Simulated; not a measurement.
Input of a run:

The input input.yaml:

```yaml
crystal:
  lattice:
    - [0.0, 3.321058, 3.321058]
    - [3.321058, 0.0, 3.321058]
    - [3.321058, 3.321058, 0.0]
  atoms:
    - { symbol: In, position: [0.5, 0.5, 0.5] }
    - { symbol: Ti, position: [0.25, 0.25, 0.25] }
    - { symbol: Ti, position: [0.0, 0.0, 0.0] }
    - { symbol: Ti, position: [0.75, 0.75, 0.75] }
kpoints:
  mp_grid: { grid: [7, 7, 7] }
  band_path:
    path:
      - [0.0, 0.0, 0.0]
      - [0.5, 0.0, 0.5]
      - [0.5, 0.25, 0.75]
      - [0.375, 0.375, 0.75]
      - [0.0, 0.0, 0.0]
      - [0.5, 0.5, 0.5]
      - [0.625, 0.25, 0.625]
      - [0.5, 0.25, 0.75]
    npoints: 8
scf:
  occupations: { method: fermi_dirac, width: 0.05 }
hamiltonian:
  xc: pbesol
  pseudopotentials: { kind: all_electron, lapw: { basis_error: 0.002 } }
output:
  forces: true
  stress: true
  eigenvalues: true
```

Potentials or basis: all-electron LAPW, scalar-relativistic.

The run is started by

```console
$ dft run input.yaml --threads 2 --pin off --max-ram 8192MiB --backend cpu --events-out ev --progress --plain --runs-dir out
```

(1) Estimate the band gap along the path.

(2) What does it give for the pressure?

## Answers

(1) none (metal or under the smearing width).

(2) -5.3 GPa.

Caveat: spin-orbit coupling is left out, which moves the levels of the heavy elements.

The PBEsol band structure behind this (4 atoms in its input) took 23 s of wall time on 2 threads of Arm Neoverse N1, with a peak memory of 0.34 GiB. The host was shared, so the time is rough. The program was a development build.
